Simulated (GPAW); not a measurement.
Runs of GPAW 26.7.0 on SnO2 (Cassiterite). Symmetry: P4_2/mnm, No. 136, tetragonal system. The conventional cell has a = 4.738 Å, b = 4.738 Å, c = 3.187 Å, α = 90.00°, β = 90.00°, γ = 90.00°. Around Sn (site symmetry mmm) lie 6 O at 2.05 to 2.06 Å. O (site symmetry m2m) has 3 Sn at 2.05 to 2.06 Å as nearest neighbours. 

| task | level | potentials or basis | spin | cell | band path | band points | spin axis theta (degrees) | spin axis phi (degrees) | soc after scf | gap on the mesh (eV) | pressure (GPa) | relaxed volume (Å³/atom) | largest force (eV/Å) |
| --- | --- | --- | --- | --- | --- | --- | --- | --- | --- | --- | --- | --- | --- |
| band structure | AM05 | PAW data sets generated in the run's folder for this functional, pw | SOC, no magnetisation | as given | GXMGZRAZ,XR,MA | 100 | 0 | 0 | second variation | 1.27 | (b) | - | 0.17 |
| relaxation of cell and atoms | LDA | the program's PAW data sets (release 1.2.1) made for this functional, pw | off | relaxed | - | - | - | - | - | (a) | 0.0 | 11.74 | - |
| relaxation of cell and atoms | PBEsol+D3(BJ) | PAW data sets generated in the run's folder for this functional, pw | off | relaxed | - | - | - | - | - | 1.16 | 0.0 | 11.93 | 0.03 |
| band structure | C09-vdW | GPAW PAW data sets (gpaw-data 1.2.1), pw | SOC, no magnetisation | as given | GXMGZRAZ,XR,MA | 60 | 90 | 45 | second variation | 1.35 | - | - | 0.26 |
| band structure | LDA | PAW data sets generated in the run's folder for this functional, pw | off | as given | GXMGZRAZ,XR,MA | 60 | - | - | - | 1.16 | -2.8 | - | 0.12 |

Alike in all rows: k mesh 4 × 4 × 5; cutoff (eV) 800; smearing fermi-dirac 0.05 eV.

Q: Estimate the missing entries.

A: (a) 1.31; (b) 3.6.

Caveats: spin-orbit coupling is left out, which moves the levels of the heavy elements (some runs); spin-orbit coupling was added after a scalar SCF, so levels and gaps hold it while energy, forces, pressure and moments don't (some runs); this program's spin-orbit splittings come out too wide for heavy elements (some runs); the real-space grid changes only in steps as the cell moves (some runs); the PAW data sets were made with another functional, which shifts forces and pressure a little (some runs).

A k mesh can miss the band edges, and rows without SOC leave out spin-orbit coupling on Sn.

Runs at the PBE level aren't shown here.

Wall time of the runs with 6 atoms in the input: PBEsol+D3(BJ) cell relaxation, 2.3 min; C09-vdW band structure, 2.5 min; LDA band structure, 2.5 min; AM05 band structure, 3.7 min; LDA cell relaxation, 4.8 min. They ran on one thread of Arm Neoverse V2. Each time covers all that its run computed. The hosts were shared with other jobs.
